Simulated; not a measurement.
Calculated quadrupolar parameters for CaMgAsO4F

The cell is a Materials Project structure (computed, not necessarily an observed phase), taken as it stands.

Space group C2/c (No. 15); a = 6.8070, b = 9.0580, c = 7.2061 Å, β = 113.56°.

| site | Wyckoff | site symmetry | x | y | z |
| --- | --- | --- | --- | --- | --- |
| Ca | 4e | 2 | 0.5000 | 0.1683 | 0.2500 |
| Mg | 4a | -1 | 0.0000 | 0.0000 | 0.0000 |
| As | 4e | 2 | 0.5000 | 0.8218 | 0.2500 |
| O7 | 8f | 1 | 0.3207 | 0.9402 | 0.0783 |
| O9 | 8f | 1 | 0.3870 | 0.2849 | 0.8803 |
| F | 4e | 2 | 0.5000 | 0.4183 | 0.2500 |

One atom of each set is listed; the run and its k-mesh use a cell of 16 atoms with edges of 5.67, 5.67, 7.21 Å.

The numbers come from a DFT calculation (PBE, plane waves and PAW, scalar-relativistic, 420 eV cutoff, Γ-centred 4×4×3 k-points, Fermi–Dirac smearing 0.02 eV).

Conventions: |V_zz| ≥ |V_yy| ≥ |V_xx|, η = (V_xx − V_yy)/V_zz, C_Q = eQV_zz/h.

⁴³Ca: I = 7/2, Q = -40.80 mb; ²⁵Mg: I = 5/2, Q = 199.4 mb; ⁷⁵As: I = 3/2, Q = 311.0 mb; ¹⁷O: I = 5/2, Q = -25.58 mb. Q values from Pyykkö, Mol. Phys. 116, 1328 (2018).

(1) Give the quadrupolar parameters of the distinct sites.

Answers

(1) 

```json
{"site": "Ca", "atoms": "2", "first shell": "1 F at 2.26 Å, 6 O at 2.45–2.68 Å", "V_zz (10²¹ V/m²)": "4.52", "η": "0.36", "C_Q (MHz)": "-4.46"}
{"site": "Mg", "atoms": "2", "first shell": "2 F at 1.95 Å, 4 O at 2.10–2.14 Å", "V_zz (10²¹ V/m²)": "-1.03", "η": "0.72", "C_Q (MHz)": "-4.96"}
{"site": "As", "atoms": "2", "first shell": "4 O at 1.72–1.73 Å", "V_zz (10²¹ V/m²)": "-1.25", "η": "0.84", "C_Q (MHz)": "-9.42"}
{"site": "O7", "atoms": "4", "first shell": "1 As at 1.72 Å, 1 Mg at 2.10 Å, angle 136°; also 2 Ca at 2.47–3.22 Å", "V_zz (10²¹ V/m²)": "12.84", "η": "0.04", "C_Q (MHz)": "-7.94"}
{"site": "O9", "atoms": "4", "first shell": "1 As at 1.73 Å, 1 Mg at 2.14 Å; also 2 Ca at 2.45–2.68 Å", "V_zz (10²¹ V/m²)": "13.05", "η": "0.05", "C_Q (MHz)": "-8.07"}
{"site": "F", "atoms": "2", "first shell": "2 Mg at 1.95 Å, 1 Ca at 2.26 Å", "V_zz (10²¹ V/m²)": "-4.08", "η": "0.65", "C_Q (MHz)": "–"}
```

At O7 and O9 V_zz points along the shorter of its two bonds, to As (within 4°) in each case. At F V_zz stands upright on the plane through its three neighbours (within 2°).

F has no stable isotope with a ground-state quadrupole moment in the table, so no C_Q is given.

The largest force is 0.3 eV/Å, so the atoms aren't at the calculated equilibrium and relaxing them would move these values.

Time and hardware: the run behind this (16 atoms in its input) took 22 s (wall time) on one thread of Intel Xeon Platinum 8488C (Sapphire Rapids). Command: `dft run input.yaml --threads 1 --pin off --max-ram 2560MiB --backend cpu --events-out ev --progress --plain --runs-dir out`. The host was shared with other jobs. The program was a development build.
